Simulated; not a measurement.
A run of the program:

File input.yaml:

```yaml
crystal:
  lattice:
    - [4.1681106533, 0.0, 0.0]
    - [-2.0840553266, 3.6096897115, 0.0]
    - [0.0, 0.0, 6.83999007]
  atoms:
    - { symbol: In, position: [0.3333333333, 0.6666666667, 0.00019625] }
    - { symbol: In, position: [0.6666666667, 0.3333333333, 0.50019625] }
    - { symbol: P, position: [0.3333333333, 0.6666666667, 0.37480475] }
    - { symbol: P, position: [0.6666666667, 0.3333333333, 0.87480475] }
hamiltonian:
  xc: pbe0
  pseudopotentials: { kind: paw }
kpoints:
  mp_grid: { grid: [4, 4, 2] }
  band_path:
    path:
      - [[0.0, 0.0, 0.0], [0.5, 0.0, 0.0], [0.3333333333, 0.3333333333, 0.0], [0.0, 0.0, 0.0], [0.0, 0.0, 0.5], [0.5, 0.0, 0.5], [0.3333333333, 0.3333333333, 0.5], [0.0, 0.0, 0.5]]
      - [[0.5, 0.0, 0.5], [0.5, 0.0, 0.0]]
      - [[0.3333333333, 0.3333333333, 0.0], [0.3333333333, 0.3333333333, 0.5]]
    npoints: 4
scf:
  occupations: { method: fermi_dirac, width: 0.05 }
  n_extra_bands: 10
output:
  forces: true
  stress: true
  eigenvalues: true
  fatbands: false
  write_density: true
  write_potential: true
  elf: true
  volumetric_format: npy
```

Potentials or basis: built-in PAW.

Run with:

```bash
$ dft run input.yaml --threads 2 --pin off --max-ram 5632MiB --backend cpu --events-out ev --progress --plain --runs-dir out
```

Hardware: 2 threads of Intel(R) Xeon(R) Processor @ 2.50GHz (Skylake/Cascade Lake), with other jobs on the host.

Question: Estimate the wall time of this run.

Answer: It took 6.9 min on 2 threads of Intel(R) Xeon(R) Processor @ 2.50GHz (Skylake/Cascade Lake), with other jobs on the host, peak memory 0.95 GiB. Counts: scf iterations 13, plane waves 1985, k points 8, bands 28.
